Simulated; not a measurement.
Runs of the program on SrMn2As2. Symmetry: P-3m1, No. 164, trigonal system. The conventional cell has a = 4.076 Å, b = 4.076 Å, c = 7.351 Å, α = 90.00°, β = 90.00°, γ = 120.00°. Sr (site symmetry -3m) has 6 As at 3.14 Å as nearest neighbours. As (site symmetry 3m) is surrounded by 4 Mn at 2.43 to 2.48 Å. Around Mn (site symmetry 3m) lie 4 As at 2.43 to 2.48 Å. The cell is a database's computed one.

| spin | k mesh | gap on the mesh (eV) | pressure (GPa) | moment (μB) | largest force (eV/Å) |
| --- | --- | --- | --- | --- | --- |
| collinear, random start | 8 × 8 × 4 | none | -0.5 | 0.00 | 0.34 |
| collinear, antiferromagnetic start | 8 × 8 × 4 | none | -0.5 | 0.00 | 0.34 |
| collinear, ferrimagnetic start | 8 × 8 × 4 | none | -0.5 | 0.00 | 0.34 |
| off | 8 × 8 × 4 | none | -11.4 | - | (a) |
| non-collinear, random start | 6 × 6 × 3 | none | -0.5 | 0.00 | 0.35 |

Alike in all rows: task single point; level PBEsol; potentials or basis built-in PAW; cell as given; cutoff (eV) 420; smearing fermi-dirac 0.05 eV.

Question: Estimate the missing entries.

Answer: (a) 1.44.

Caveats: the PAW data sets come from PBE, with cores solved anew for the run's functional, which leaves a small shift of forces and pressure; the starting moments weren't kept (some runs); forces of over 1 eV/Å show positions far from the minimum, so gaps and moduli don't describe the material at rest (some runs).

A k mesh can miss the band edges, and the runs leave out spin-orbit coupling on As, Sr.

A gap of «none» marks a metal or a gap under the smearing width.

Timing: 5 timed runs behind this (PBEsol single point; inputs of 5 atoms) took 8.8 to 82 s of wall time each (median 43 s), on one thread of Intel Xeon at 2.3 GHz. Launch command: `dft run input.yaml --threads 1 --pin off --max-ram 3584MiB --backend cpu --events-out ev --progress --plain --runs-dir out`. The hosts were shared with other jobs. The program was a development build.
